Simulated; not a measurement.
Starting structure of a cell relaxation (symmetry kept):

```xyz
4
Lattice="0.0000 2.7825 2.7825 2.7825 0.0000 2.7825 2.7825 2.7825 0.0000" Properties=species:S:1:pos:R:3 pbc="T T T"
Mn    2.7825    2.7825    2.7825
Mn    1.3913    1.3913    1.3913
Mn    4.1738    4.1738    4.1738
Si    0.0000    0.0000    0.0000
```

The calculation used DFT PBEsol, scalar-relativistic, plane waves, PAW.

Settings: cutoff 420 eV, Γ-centred mesh 14×14×14 on the computed 4-atom cell, Gaussian smearing of 0.10 eV; collinear spin from starting moments 2.36 -0.64 -0.64 0 μB.

Problem. What does it relax to?

Solution. The volume doesn't move by more than 0.01 Å³/atom to 10.77 Å³/atom, and the energy changes by under 0.1 meV/atom. The cell ends with a moment of 1.08 μB (only this magnetic start was tried). Final structure:
Space group Fm-3m (No. 225). a = 5.565 Å, b = 5.565 Å, c = 5.565 Å, α = 90.00°, β = 90.00°, γ = 90.00°
```
atom site symmetry x y z
  Mn    4b m-3m  0.5000  0.0000  0.0000
  Mn    8c      -43m  0.2500  0.7500  0.7500
  Si    4a m-3m  0.0000  0.0000  0.0000
```

A run of the PBEsol cell relaxation behind this (4 atoms in its input) took 67 s of wall time on one thread of Arm Neoverse V2, with a peak memory of 0.51 GiB. The host was shared with other jobs. The program was a development build.
